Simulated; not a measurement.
Clean, relaxed (100) surface of Al, space group Fm-3m (No. 225) (top face towards +c; atoms held fixed, by place in the list: 1, 2, 3, 4, 5, 6, 7, 8):

```
CELL_PARAMETERS angstrom
5.63242 0.00000 0.00000
0.00000 5.63242 0.00000
0.00000 0.00000 22.97409
ATOMIC_POSITIONS crystal
Al 0.25000 0.25000 0.36998
Al 0.25000 0.75000 0.36998
Al 0.75000 0.25000 0.36998
Al 0.75000 0.75000 0.36998
Al 0.50000 0.50000 0.45666
Al 0.50000 0.00000 0.45666
Al 0.00000 0.50000 0.45666
Al 0.00000 0.00000 0.45666
Al 0.75000 0.75000 0.54696
Al 0.75000 0.25000 0.54696
Al 0.25000 0.75000 0.54696
Al 0.25000 0.25000 0.54696
Al 0.00000 0.00000 0.63679
Al 0.00000 0.50000 0.63679
Al 0.50000 0.00000 0.63679
Al 0.50000 0.50000 0.63679
```

The calculation used DFT PBE+D3(BJ), scalar-relativistic, plane waves, PAW. Plane waves to 420 eV, a k mesh through Γ of 5×5×1 on the computed 16-atom cell and Gaussian smearing (0.10 eV); no spin polarisation. A dipole correction removes the field between periodic images along c.

E_ads counts from the clean slab and the free adsorbate (spin-polarised where it has unpaired electrons); negative means bound. With the adsorbate the cell is lengthened along c to keep the vacuum.

(1) SiF2 is put at the hollow (over Al) at (0.75, 0.75) site, one adsorbate per 31.7 Å². What structure does it relax to?

Each end is the local minimum or symmetric point that its start leads to. The slab is only 6.0 Å thick, so the energies aren't converged with thickness.

Spin polarisation was left out, and a magnetic state may lie lower.

## Answers

(1) E_ads = -1.61 eV. Contacts: Si–Al 2.56 Å, Si–Al 2.56 Å, Si–Al 2.75 Å, Si–Al 2.75 Å. Bonds within the adsorbate: Si–F 1.63 Å, Si–F 1.63 Å.

```
Al Si F
1.0
     5.63242    0.00000    0.00000
     0.00000    5.63242    0.00000
     0.00000    0.00000   25.96530
Al Si F
16 1 2
Direct
  0.25000 0.25000 0.32736
  0.25000 0.75000 0.32736
  0.75000 0.25000 0.32736
  0.75000 0.75000 0.32736
  0.50000 0.50000 0.40405
  0.50000 0.00000 0.40405
  0.00000 0.50000 0.40405
  0.00000 0.00000 0.40405
  0.75000 0.75000 0.48520
  0.75000 0.25000 0.48565
  0.25000 0.75000 0.48564
  0.25000 0.25000 0.48179
  0.01802 0.01802 0.56232
  0.99652 0.50348 0.56578
  0.50348 0.99652 0.56578
  0.48198 0.48198 0.56232
  0.75000 0.75000 0.62924
  0.90485 0.90491 0.67027
  0.59515 0.59509 0.67027
```

Wall-clock times, where recorded: PBE+D3(BJ) cell relaxation, 2.6 s on 2 threads; PBE+D3(BJ) relaxation (5 runs, 3 to 19 atoms), 17 s to 2.4 min each on 1 to 4 threads. They ran on Intel Xeon 6975P-C (Granite Rapids), where recorded. Launch command of the longest: `dft run input.yaml --threads 2 --pin off --max-ram 5120MiB --backend cpu --events-out ev --progress --plain --runs-dir out`. This isn't a like-for-like benchmark. Some hosts were shared, so the times are rough. The program was a development build.
